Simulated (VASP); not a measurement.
W8Se15 (a cell with a defect), 23 atoms in the cell. The cell holds a defect, 23 atoms: a = 6.580 Å, b = 6.580 Å, c = 12.970 Å, α = 90.00°, β = 90.00°, γ = 120.00°. 

* Program: VASP 6.6.1
* Task: single point
* Functional: PBEsol
* Potentials or basis: VASP PAW PBE potentials, release 64 (W_sv, Se)
* Cutoff: 350 eV
* k mesh: 3 × 3 × 1
* Occupations: gaussian, width 0.03 eV
* Spin: collinear spin, ferromagnetic start
* Starting moments: [0.0, 0.0, 0.0, 0.0, 0.67, 0.67, 0.67, 0.0, 0.0, 0.0, 0.0, 0.0, 0.0, 0.0, 0.0, 0.0, 0.0, 0.0, 0.0, 0.0, 0.0, 0.0, 0.0] μB
* Dq: 0
* Further INCAR settings: LREAL = Auto; ALGO = Normal; EDIFF = 1e-05

Potentials or basis: VASP PAW PBE potentials, release 64 (W_sv, Se).

Run with:

```sh
$ cat potpaw_PBE.64/W_sv/POTCAR potpaw_PBE.64/Se/POTCAR > POTCAR
$ mpirun -np 4 vasp_std > vasp.out
```

Hardware: 4 MPI ranks on Intel(R) Xeon(R) 6975P-C (Granite Rapids) (shared host).

How long does it take, and how much memory?

It took 67 s on 4 MPI ranks on Intel(R) Xeon(R) 6975P-C (Granite Rapids), with other jobs on the host, peak memory 0.34 GiB a rank. Counts: scf iterations 16, k points 3.
